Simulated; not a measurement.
**YPO4 — O-17 NMR of the central transition**

Cell: a COD entry, its atoms then relaxed with PBE in this cell.

Space group I4_1/amd:1 (No. 141); a = 6.8947, c = 6.0276 Å.

| site | Wyckoff | site symmetry | x | y | z |
| --- | --- | --- | --- | --- | --- |
| Y | 4a | -4m2 | 0.0000 | 0.5000 | 0.2500 |
| P | 4b | -4m2 | 0.0000 | 0.0000 | 0.5000 |
| O | 16h | .m. | 0.5000 | 0.3242 | 0.8396 |

One atom of each set is listed; the run and its k-mesh use a cell of 12 atoms with edges of 5.73, 5.73, 5.73 Å.

Method: Kohn–Sham DFT, PBE, plane waves and PAW, scalar-relativistic, 420 eV cutoff, Γ-centred 5×5×5 k-points, Fermi–Dirac smearing 0.02 eV.

O-17 has I = 5/2 and Q = -25.58 mb (Pyykkö 2018); at 11.7 T its Larmor frequency is ν₀ = 67.6 MHz. Only the quadrupole interaction is simulated: positions count from each site's isotropic chemical shift, and J coupling is left out, as are shift anisotropy and dipolar coupling, which fast spinning averages.

Q: What does the O-17 spectrum (fast magic-angle spinning) show for each site?

A: 

```csv
site,first shell,C_Q (MHz),η,P_Q (MHz),δ_QIS (ppm),breadth (kHz)
O,"1 P at 1.55 Å, 2 Y at 2.30–2.38 Å",-5.63,0.18,5.66,-42.1,6.40
```

δ_QIS = −(ν_Q²/30ν₀²)[I(I+1) − 3/4](1 + η²/3) × 10⁶ ppm with ν_Q = 3|C_Q|/[2I(2I−1)]; it falls as 1/B₀² in ppm, and the breadth as 1/B₀ in kHz.

At O V_zz points along its shortest bond, to P (within 4°).

Without spin–orbit coupling (the program notes it for Y) the gradients can shift by some per cent, and by up to a factor of two, as the program warns.

The relaxation (4 steps) took 33 s of wall time (33 s of CPU time) and 0.49 GiB at its peak, on 1 thread of Arm Neoverse V1 (aarch64; 8 cores open to the job, memory cap 2.5 GiB, no GPU), a shared host with a load of 0.4 a core.
